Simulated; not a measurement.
Forms of BW: one energy to predict

The calculation used DFT PBE, scalar-relativistic, plane waves, PAW. All cells share a 420 eV cutoff and Γ-centred k meshes spaced at most about 0.3 Å⁻¹ (about 0.25 or finer for metals, 2π included). No spin polarisation.

Temperature and zero-point effects are left out. Rows are sorted by volume; energies count from the lowest form computed. Coordination counts B atoms around W (those within 1.25 times the shortest such distance or 1.15 times the sum of covalent radii). The table shows 5 of 10 forms computed.

| row | form | source | atoms | coordination | V (Å³/atom) | gap on mesh (eV) | ΔE (meV/atom) |
| --- | --- | --- | --- | --- | --- | --- | --- |
| 1 | I4_1/amd | COD | 8 | W 7 | 10.5 | 0 | 0 |
| 2 | CrB type, Cmcm | Materials Project | 4 | W 7 | 10.5 | 0 | ? |
| 3 | caesium chloride type, Pm-3m | invented | 2 | W 8 | 10.9 | 0 | 727 |
| 4 | anti-nickel arsenide type, P6_3/mmc | invented | 4 | W 6 | 11.2 | 0 | 269 |
| 5 | tungsten carbide type, P-6m2 | invented | 2 | W 6 | 11.5 | 0 | 456 |

The cell of row 2:

```cif
data_structure
_symmetry_space_group_name_H-M 'P 1'
_symmetry_Int_Tables_number 1
_cell_length_a 4.5401
_cell_length_b 4.5401
_cell_length_c 3.1037
_cell_angle_alpha 90.000
_cell_angle_beta 90.000
_cell_angle_gamma 139.008
_cell_volume 41.96
loop_
_atom_site_label
_atom_site_type_symbol
_atom_site_fract_x
_atom_site_fract_y
_atom_site_fract_z
_atom_site_occupancy
B1 B 0.56093 0.43907 0.75000 1
B2 B 0.43907 0.56093 0.25000 1
W1 W 0.85536 0.14464 0.75000 1
W2 W 0.14464 0.85536 0.25000 1
```

Task: Estimate the missing energy, and say where the row ranks.

Result: 14 meV/atom, which puts it above row 1 and below row 4. Counting B atoms around W, row 2 and the lowest form (row 1) both have W 7. Row 2 and the lowest form (row 1) both hold B–B chains. Shaken at random and relaxed again, this cell came back. Checks: no imaginary mode at Γ (other wave vectors untested).

The lowest form is a structure that the Crystallography Open Database (COD) lists.

The k mesh leaves some 4 meV/atom of noise in the energy of each metallic cell. These runs have no spin–orbit coupling, which can matter for W. Cells without such a test can be saddle points. Some candidate types were left out of the draw beforehand, so a known form may be missing.
